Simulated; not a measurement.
Runs of the program on Sb. It takes space group R-3m (No. 166, trigonal). The conventional cell has a = 4.308 Å, b = 4.308 Å, c = 11.274 Å, α = 90.00°, β = 90.00°, γ = 120.00°. Sb (site symmetry 3m) has 3 Sb at 2.91 Å as nearest neighbours.

```csv
task,level,potentials or basis,cell,k mesh,cutoff (eV),smearing,points for each segment of the path,mesh quality,gap on the mesh (eV),pressure (GPa),relaxed volume (Å³/atom),largest force (eV/Å)
relaxation of cell and atoms,HSE06,built-in PAW,relaxed,4 × 4 × 4,420,fermi-dirac 0.05 eV,-,coarse,0.32,-,31.25,-
single point,PBE,built-in PAW,as given,8 × 8 × 8,420,gaussian 0.011 eV,-,not flagged,none,2.7,-,0.14
band structure,HSE06,built-in PAW,as given,4 × 4 × 4,420,fermi-dirac 0.05 eV,4,coarse,0.29,-,-,0.32
relaxation of cell and atoms,BLYP+D3(BJ),built-in PAW,relaxed,8 × 8 × 8,420,fermi-dirac 0.05 eV,-,not flagged,none,0.0,30.28,-
single point,PBE0,built-in PAW,as given,6 × 6 × 6,420,fermi-dirac 0.05 eV,-,not flagged,none,-,-,(b)
relaxation of cell and atoms,RPBE+D3(BJ),built-in PAW,relaxed,8 × 8 × 8,420,fermi-dirac 0.05 eV,-,not flagged,none,0.0,23.12,-
relaxation of cell and atoms,rPW86-PBE+rVV10,built-in PAW,relaxed,8 × 8 × 8,420,fermi-dirac 0.05 eV,-,not flagged,-,0.0,(a),0.01
atomic charges,LDA+D4,JTH PAW LDA,as given,8 × 8 × 8,1950,methfessel-paxton 0.1 eV,-,not flagged,none,-3.8,-,-
```

Alike in all rows: no spin polarisation.

Q: Estimate the missing entries.

A: (a) 33.10; (b) 0.28.

Caveats: some runs use coarse meshes; the PAW data sets come from PBE, with cores solved anew for the run's functional, which leaves a small shift of forces and pressure (some runs); the plane-wave basis is chosen anew once the cell has moved, so the energies of steps on either side of that aren't comparable (some runs); the potentials were made for another functional, which shifts forces and pressure (some runs); pairwise dispersion overbinds metals, which lowers pressure and volume (some runs); spin-orbit coupling is left out, which moves the levels of the heavy elements (some runs); the volume moved by over 15 % (some runs); the volume moved by -23 % from the deposited cell, more than functionals usually miss (some runs).

A k mesh can miss the band edges, and the runs leave out spin-orbit coupling on Sb.

A gap of «none» marks a metal or a gap under the smearing width.

Not every run made on this cell is shown here.

Cost: 8 timed runs behind this (inputs of 2 atoms) needed 2.8 s to 1.9 min of wall time each (median 25 s), on 1 to 2 threads of various AMD EPYC, Arm Neoverse and Intel Xeon processors, plus one NVIDIA H100 GPU for one of the runs. Among them: PBE single point, 2.8 s on 2 threads; BLYP+D3(BJ) cell relaxation, 11 s on 2 threads; RPBE+D3(BJ) cell relaxation, 19 s on 2 threads; PBE0 single point, 31 s on one NVIDIA H100 GPU, with 2 threads; HSE06 band structure, 1.8 min on 2 threads; HSE06 cell relaxation, 1.9 min on 2 threads. The times give a sense of scale, and aren't a controlled comparison. The hosts were shared with other jobs. The program was a development build.
